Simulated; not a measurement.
## BaHI: quadrupole couplings from first principles

```
Ba H I
1.0
     4.77581    0.00000    0.00000
     0.00000    4.77581    0.00000
     0.00000    0.00000    7.80023
Ba H I
2 2 2
Cartesian
  2.3879 0.0000 6.4500
  0.0000 2.3879 1.3503
  2.3879 2.3879 0.0000
  0.0000 0.0000 0.0000
  0.0000 2.3879 5.1448
  2.3879 0.0000 2.6555
```

Atom numbers follow the list: Ba1, Ba2, H3, H4, I5, I6.

Conventional cell: a = 4.776 Å, b = 4.776 Å, c = 7.800 Å, α = 90.00°, β = 90.00°, γ = 90.00°. Around Ba (atom 1) lie 4 H at 2.74 Å. H (atom 3) is surrounded by 4 Ba at 2.74 Å. I (atom 5) is surrounded by 4 H at 3.57 Å and 6 Ba at 3.62 to 4.01 Å.

Structure from Materials Project entry mp-23862 (possibly hypothetical), not relaxed further.

Methods: DFT, PBE, all-electron PAW with datasets made for the crystal, scalar-relativistic; DFT, PBE, PAW with the program's default frozen-core files, scalar-relativistic.

For the crystal-made all-electron datasets (AE datasets): a Γ-centred 4×4×3 k mesh, Fermi–Dirac smearing of 0.02 eV, cutoff 220 eV (chosen by the program for this cell), no spin polarisation. PAW takes a cutoff of 420 eV at this cell. The runs share mesh, smearing and spin set-up.

Spin–orbit coupling is left out, which moves gradients at and beside heavy atoms by some per cent and at worst by a factor of two.

Vzz is the principal value of largest size of the traceless field-gradient tensor, in 10²¹ V/m², and η = (Vxx − Vyy)/Vzz with |Vzz| ≥ |Vyy| ≥ |Vxx|.

```tsv
site	site symmetry	Vzz (η), AE datasets	Vzz (η), PAW
Ba1	4mm	4.24 (η = 0.00)	4.22 (η = 0.00)
H3	-4m2	-0.05 (η = 0.00)	-0.05 (η = 0.00)
I5	4mm	1.10 (η = 0.00)	1.09 (η = 0.00)
```

The Cartesian tensor at Ba1 from AE datasets, in 10²¹ V/m²:

```
-2.12  0.00  0.00
 0.00 -2.12  0.00
 0.00  0.00  4.24
```

Task: Taking Q(I-127) = -0.696 b, what quadrupole coupling constant follows at I5 from AE datasets?

Result: Cq = eQVzz/h = 24.180 MHz × -0.696 × (1.10) = -18.5 MHz.

Of two timed runs behind this (inputs of 6 atoms), the shorter took 84 s of wall time and the longer 1.8 min, on 2 threads of Intel Xeon at 2.5 GHz (Skylake/Cascade Lake). Launch command: `dft run input.yaml --threads 2 --pin off --max-ram 6144MiB --backend cpu --events-out ev --progress --plain --runs-dir out`. The hosts were shared, so the times are rough. The program was a development build.
